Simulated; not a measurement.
Input and command of a calculation (plane waves; scalar-relativistic PAW potentials unless the input names others):

```yaml
crystal:
  lattice:
    - [1.9226734295, -1.9226734295, -4.3114047961]
    - [1.9226734295, -1.9226734295, 4.3114047961]
    - [-3.8453468589, -3.8453468589, 0.0]
  atoms:
    - { symbol: Ti, position: [0.0, 0.0, 0.0] }
    - { symbol: Ti, position: [0.5, 0.5, 0.5] }
    - { symbol: Al, position: [0.5, 0.5, 0.0] }
    - { symbol: Al, position: [0.0, 0.0, 0.5] }
    - { symbol: Al, position: [0.0, 0.5, 0.25] }
    - { symbol: Al, position: [0.5, 0.0, 0.75] }
    - { symbol: Al, position: [0.5, 0.0, 0.25] }
    - { symbol: Al, position: [1.0, 0.5, 0.75] }
basis:
  ecutwfc: 420
kpoints:
  mp_grid: { grid: [8, 8, 6] }
hamiltonian:
  xc: pbe
scf:
  occupations: { method: fermi_dirac, width: 0.3 }
  n_extra_bands: 0
  max_iter: 60
output:
  forces: true
  eigenvalues: true
  stress: true
```

```bash
dft run input.yaml --threads 2 --pin off --max-ram 5120MiB --backend cpu --events-out ev --progress --plain --runs-dir out
```

**Question.** What is wrong with this input?

**Answer.** The program refuses it, because of too few bands (scf.n_extra_bands: not typed → 0). Also changed, but not at fault: scf.occupations: {"method": "gaussian", "width": 0.15} → {"method": "fermi_dirac", "width": 0.3}. With the sound run's settings it is accepted.

Abridged log:
```
Error: inconsistent input (scf.n_extra_bands, scf.occupations.method): n_bands = 21 leaves no empty band above the 21 bands per channel that the deck's 42 electrons occupy, and the occupations search for the Fermi level (a smearing at a finite width, or tetrahedra): a level found among occupied bands alone can fill a metal as an insulator; raise scf.n_extra_bands until at least 22 bands are solved (omitted, it auto-derives to 32) (see scf.n_extra_bands in the input reference)
```